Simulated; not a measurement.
A 14-atom cell of Zn₂SnO₄ (Fd-3m) from a materials database, relaxed with r2SCAN in a plane-wave code: space group Fd-3m (No. 227), cubic; conventional cell a = 8.639 Å, 11.51 Å³ an atom. Zn has 6 O at 2.10 Å; Sn has 4 O at 1.97 Å; O has 1 Sn at 1.97 Å and 3 Zn at 2.10 Å. The primitive cell holds 14 atoms in 161.19 Å³. The values are computed, spin-unpolarised, and not measurements.

Computed values: HSE06 (4×4×4) gives a least gap of 2.31 eV, direct. r2SCAN's ε∞ is 4.74.

Problem. What is the density?

Solution. The cell holds 4 Zn, 2 Sn, 8 O: M = 4×65.380 + 2×118.710 + 8×15.999 = 626.93 u in V = 161.19 Å³. ρ = 1.66054 × M/V = 1.66054 × 626.93/161.19 = 6.458 g/cm³, for the static r2SCAN lattice.

Problem. At what wavelength does absorption set in by HSE06, excitons left aside?

Solution. λ = 1239.84 eV nm/E: 537 nm for the least gap. The direct edge lies in the visible range.

Problem. What refractive index and reflectivity at normal incidence follow, below the gap and above the phonons?

Solution. n = √4.74 = 2.177; R = ((n − 1)/(n + 1))² = (1.177/3.177)² = 13.7 % a face.

Spin-orbit coupling is left out.

The meshes of the hybrids are coarse, so their gaps aren't converged to the digits shown.

For a response run the program warns that the ground state's bands aren't all converged, so ε∞ carries an extra error.

Cost: 5 timed runs behind this (inputs of 14 atoms) took 6.6 to 83 s of wall time each (median 10 s), on one NVIDIA H100 GPU, with 2 threads of AMD EPYC 7R13 (Zen 3). For example: r2SCAN relaxation, 10 s; HSE06 single point, 83 s. The times give a sense of scale, and aren't a controlled comparison. The hosts were shared with other jobs. The program was a development build.
